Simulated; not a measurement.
**CaF$_{2}$: moving F off its site**

CaF$_{2}$, Fm-3m, a = 5.462 Å (as given, not relaxed at this level: -1.1 GPa). The program: r2SCAN, PAW, 500 eV, Γ-centred 4×4×4 mesh on 12 atoms, Gaussian smearing 0.05 eV; no spin polarisation.

```xyz
12
Lattice="5.4625 0.0000 0.0000 0.0000 -5.4625 0.0000 0.0000 0.0000 -5.4625" Properties=species:S:1:pos:R:3 pbc="T T T"
Ca    0.0000   -2.7313   -2.7313
Ca    2.7313    0.0000   -2.7313
Ca    2.7313   -2.7313    0.0000
Ca    0.0000    0.0000    0.0000
F     1.3656   -1.3656   -1.3656
F     4.0969   -4.0969   -1.3656
F     4.0969   -1.3656   -4.0969
F     1.3656   -4.0969   -4.0969
F     4.0969   -4.0969   -4.0969
F     1.3656   -1.3656   -4.0969
F     1.3656   -4.0969   -1.3656
F     4.0969   -1.3656   -1.3656
```

Atom 5 (F) moves by x along the unit vector (0.000, 0.000, 1.000), with its periodic images; all else is held. y is the free energy of the cell over the start, F the force along the path summed over the moved atoms. Symmetry makes y even in x.

| x (Å) | y (meV) | F (eV/Å) |
| --- | --- | --- |
| -0.1000 | ? | ? |
| -0.0500 | 6.37 | 0.26 |
| 0.0000 | 0.00 | 0.00 |
| 0.0125 | 0.40 | -0.06 |
| 0.0250 | 1.58 | -0.13 |
| 0.0375 | 3.57 | -0.19 |
| 0.0625 | 9.96 | -0.32 |
| 0.0750 | 14.35 | -0.38 |
| 0.0875 | 19.54 | -0.45 |

Problem. Fit y = c2 x² + c4 x⁴ to the energies of the other rows, give the force constant, and predict energy and force of the missing row.

Solution. Least squares on the rows shown. y = 2544.5 x² + 1046.6 x⁴. The force constant is 2 c2 = 5.09 eV/Å² (for all images moving together, not for a lone atom). The force −dy/dx at the missing row is 0.51 eV/Å (computed 0.51). At x = -0.1000 the fit asked for gives 25.55 meV. The run gave 25.54 meV, so the fit is 0.01 meV too high, within twice the rms miss on the fitted rows (0.006 meV).

The fluoride ion sits in a single, nearly harmonic well along this direction. The energy rises almost purely as the square of the displacement, and the positive quartic term stiffens the well only slightly, so there is no sign of an off-centre instability on this path. Each F⁻ lies in a tetrahedron of Ca²⁺. Moving it along a cube axis shortens two Ca–F contacts and lengthens the other two equally, so the linear changes cancel. The restoring force that remains comes probably mostly from short-range overlap repulsion between closed shells, which grows faster on the compressed side than it falls on the stretched side.

The even curve reflects the direction chosen, not an inversion centre, which the tetrahedral fluorine site lacks. Its symmetry allows a cubic term proportional to the product of the three Cartesian displacements, which vanishes along a cube axis but not along a body diagonal, towards or away from a Ca neighbour. The small quartic term therefore doesn't show that fluorine motion is equally harmonic in other directions.

Timing: 9 of the runs behind this (r2SCAN single point; inputs of 12 atoms) took 10 to 20 s of wall time each (median 20 s), on 2 threads of Arm Neoverse V1 or Arm Neoverse V2. Launch command: `dft run input.yaml --threads 2 --pin off --max-ram 5120MiB --backend cpu --events-out ev --progress --plain --runs-dir out`. The hosts were shared, and the program was a development build.
